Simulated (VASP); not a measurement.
Input of a VASP 6.6.1 run:

File INCAR:

```
PREC     = Accurate       # precision mode
ENCUT    = 600            # plane-wave cutoff, eV
EDIFF    = 1E-7           # SCF threshold, eV
ISMEAR   = -1             # smearing method
SIGMA    = 0.05           # smearing width, eV
LREAL    = F              # projectors in reciprocal space
LASPH    = T              # aspherical terms in the spheres
NELM     = 100            # most SCF steps
ALGO     = Normal         # electronic algorithm
ISIF     = 3              # what is computed and relaxed
LWAVE    = F              # write WAVECAR
LCHARG   = F              # write CHGCAR
GGA      = PE             # functional
IBRION   = 2              # ionic algorithm
NSW      = 60             # ionic steps
EDIFFG   = -0.005         # ionic threshold
```

The input KPOINTS:

```
Automatic mesh
0
Gamma
  10 10 5
```

The input POSCAR:

```
CuO
1.0
    2.3446500000     -1.7134000000      0.0000000000
    2.3446500000      1.7134000000      0.0000000000
   -0.8605543552      0.0000000000      5.0594363927
Cu O
2 2
Direct
    0.4968000000      0.0032000000      0.5000000000
    0.0032000000      0.4968000000      0.0000000000
    0.4056000000      0.5714000000      0.7537000000
    0.5714000000      0.4056000000      0.2537000000
```

Potentials or basis: VASP PAW PBE potentials, release 64 (Cu_pv, O).

Command:

```console
$ cat potpaw_PBE.64/Cu_pv/POTCAR potpaw_PBE.64/O/POTCAR > POTCAR
$ mpirun -np 1 vasp_std > vasp.out
```

Task: Predict the relaxed cell.

Result: a = 2.941 Å, b = 2.941 Å, c = 5.154 Å, α = 91.06°, β = 91.06°, γ = 86.67°.

Task: What does it give for the space group after relaxing (to 0.05 Å)?

Result: C2/c (No. 15).

Task: Estimate the relaxed volume.

Result: 11.12 Å³/atom.

Task: Predict the band gap on the k mesh.

Result: None (metal or under the smearing width).

Step by step:
| step | energy change (eV) | largest force (eV/Å) | pressure (GPa) | volume (Å³) |
| --- | --- | --- | --- | --- |
| 1 | 0.0000 | 0.7771 | 4.98 | 40.65 |
| 2 | -0.0600 | 0.3101 | -3.05 | 42.54 |
| 3 | -0.0646 | 0.2965 | -1.58 | 42.11 |
| 4 | -0.0799 | 0.2127 | 0.62 | 41.76 |
| 5 | -0.0817 | 0.2160 | 1.85 | 41.59 |
| 6 | -0.0951 | 0.1796 | 1.56 | 41.90 |
| 7 | -0.1230 | 0.0748 | 0.63 | 42.78 |
| 8 | -0.1200 | 0.2573 | -0.59 | 44.47 |
| 9 | -0.1312 | 0.1181 | 0.06 | 43.56 |
| 10 | -0.1506 | 0.0404 | -0.79 | 43.99 |
| 11 | -0.1716 | 0.1332 | -2.23 | 44.77 |
| 12 | -0.1739 | 0.1809 | -2.73 | 45.02 |
| 13 | -0.1892 | 0.1326 | 0.01 | 44.33 |
| 14 | -0.1898 | 0.1256 | 0.71 | 44.16 |
| 15 | -0.1925 | 0.0853 | 0.20 | 44.29 |
| 16 | -0.1928 | 0.0910 | 0.01 | 44.34 |
| 17 | -0.1938 | 0.0397 | -0.11 | 44.39 |
| 18 | -0.1939 | 0.0236 | -0.12 | 44.41 |
| 19 | -0.1940 | 0.0229 | -0.15 | 44.42 |
| 20 | -0.1944 | 0.0212 | 0.11 | 44.36 |
| 21 | -0.1946 | 0.0247 | 0.49 | 44.29 |
| 22 | -0.1949 | 0.0206 | 0.44 | 44.32 |
| 23 | -0.1954 | 0.0164 | 0.20 | 44.41 |
| 24 | -0.1956 | 0.0429 | -0.28 | 44.60 |
| 25 | -0.1957 | 0.0306 | -0.12 | 44.53 |
| 26 | -0.1959 | 0.0205 | -0.08 | 44.52 |
| 27 | -0.1961 | 0.0162 | -0.11 | 44.52 |
| 28 | -0.1961 | 0.0406 | -0.10 | 44.50 |
| 29 | -0.1962 | 0.0271 | -0.11 | 44.51 |
| 30 | -0.1963 | 0.0101 | 0.04 | 44.46 |
| 31 | -0.1963 | 0.0057 | 0.15 | 44.43 |
| 32 | -0.1963 | 0.0071 | 0.11 | 44.44 |
| 33 | -0.1963 | 0.0065 | -0.06 | 44.48 |
| 34 | -0.1963 | 0.0053 | 0.00 | 44.47 |
| 35 | -0.1963 | 0.0056 | -0.07 | 44.47 |
| 36 | -0.1963 | 0.0053 | 0.01 | 44.47 |
| 37 | -0.1963 | 0.0054 | 0.00 | 44.47 |
| 38 | -0.1963 | 0.0014 | 0.00 | 44.48 |

Caveat: the run has no spin polarisation; semilocal functionals often make such compounds metallic where correlation or magnetic order opens a gap, which also shifts bond lengths. With open d or f shells a metallic result of PBE can be an artefact of self-interaction; +U or a hybrid may open a gap.

Run time: the PBE cell relaxation behind this (4 atoms in its input) needed 21 min on one MPI rank of Intel Xeon 6975P-C (Granite Rapids). The host was shared, so the time is rough.
